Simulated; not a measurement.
Phonon spectrum of Si7Ge

The calculation used an electronic-structure code, DFT PBEsol, scalar-relativistic, plane waves, PAW. Cutoff 420 eV, 8×8×8 k-points (Γ-centred), fixed occupations. No spin polarisation. Phonons by linear response, acoustic sum rule imposed.

Equilibrium structure at this level:
```
Si Ge
1.0
     5.45918    0.00000    0.00000
     0.00000    5.45918    0.00000
     0.00000    0.00000    5.45918
Si Ge
7 1
Direct
  0.25260 0.25260 0.25260
  0.00000 0.50000 0.50000
  0.50000 0.50000 0.00000
  0.50000 0.00000 0.50000
  0.74740 0.25260 0.74740
  0.74740 0.74740 0.25260
  0.25260 0.74740 0.74740
  0.00000 0.00000 0.00000
```

The run warned that the force constants aren't converged on this k mesh, so the frequencies and all that is formed from them are rough.

Force constants from linear response on a 2×2×2 q mesh.

Path: Γ–X–M–Γ–R–X | R–M. Distance along the path (Å⁻¹), then the branches (cm⁻¹, negative for imaginary):
```
0.000  0 0 0 111 111 111 138 138 138 336 336 336 398 404 404 433 433 433 452 452 452 498 498 498
0.144  33 33 56 115 115 119 142 142 145 327 332 332 391 396 400 430 430 442 453 453 454 494 494 497
0.288  64 64 106 122 122 142 156 156 164 303 322 322 370 378 401 424 424 455 455 456 456 486 486 494
0.432  88 88 123 123 136 174 174 181 184 270 308 308 351 358 401 419 419 457 458 458 469 475 475 489
0.576  99 99 121 121 146 182 182 194 220 235 302 302 343 349 401 418 418 458 461 461 468 468 477 484
0.719  102 104 122 128 145 172 180 198 221 235 299 299 346 351 400 417 420 457 463 463 465 470 478 481
0.863  105 112 126 142 146 156 178 198 226 237 290 292 355 356 396 414 427 453 457 467 468 475 476 477
1.007  107 109 134 135 138 168 180 195 238 244 277 282 364 365 388 411 435 445 449 467 471 476 477 481
1.151  107 107 131 132 139 181 181 187 251 251 264 274 370 370 382 409 442 442 443 466 471 478 478 483
1.354  97 117 131 131 148 162 175 196 221 258 274 292 355 372 389 413 436 440 457 466 469 476 478 480
1.558  73 93 126 126 138 155 161 165 193 288 293 312 360 376 395 419 435 439 458 463 466 477 482 487
1.761  39 48 80 117 120 126 143 146 156 322 324 329 387 388 399 427 435 439 453 456 457 492 492 495
1.965  0 0 0 111 111 111 138 138 138 336 336 336 398 404 404 433 433 433 452 452 452 498 498 498
2.089  26 26 52 114 114 118 138 144 144 331 332 332 397 397 398 432 434 434 452 454 454 495 496 496
2.339  68 68 120 120 131 139 172 178 178 301 301 304 375 375 393 427 434 434 454 465 465 479 487 487
2.588  86 86 114 114 127 130 169 169 253 290 290 314 374 374 387 420 438 438 461 465 476 476 482 482
2.837  83 83 90 105 105 108 114 114 306 310 310 356 387 387 388 409 446 446 449 479 481 481 485 485
3.063  82 84 86 104 106 107 109 112 309 310 312 359 388 388 389 408 446 447 448 480 481 482 485 486
3.267  88 100 109 110 125 126 139 155 277 284 302 328 373 374 391 416 435 448 454 471 477 479 481 482
3.470  94 116 116 126 148 153 169 192 236 246 294 305 356 358 396 419 424 455 461 462 471 474 476 481
3.674  98 104 120 126 146 177 181 196 220 235 300 301 344 350 400 418 418 458 461 463 467 469 477 482
3.775  82 82 82 103 103 105 105 105 313 313 313 365 390 390 390 405 447 447 447 482 482 482 486 486
3.919  86 86 89 107 109 113 114 114 307 307 307 353 387 387 387 409 446 447 447 480 481 481 484 486
4.063  95 95 108 117 119 136 136 138 290 290 291 326 379 379 385 412 444 446 446 474 479 479 479 484
4.207  104 104 127 128 129 165 165 170 266 266 272 293 373 373 382 410 443 443 443 468 473 478 478 483
4.351  107 107 131 132 139 181 181 187 251 251 264 274 370 370 382 409 442 442 443 466 471 478 478 483
```

Whether Si7Ge exists in this form wasn't checked.

Cost: 1 run of about 19 core-minutes, on Intel Xeon 6975P-C (Granite Rapids) (shared hosts).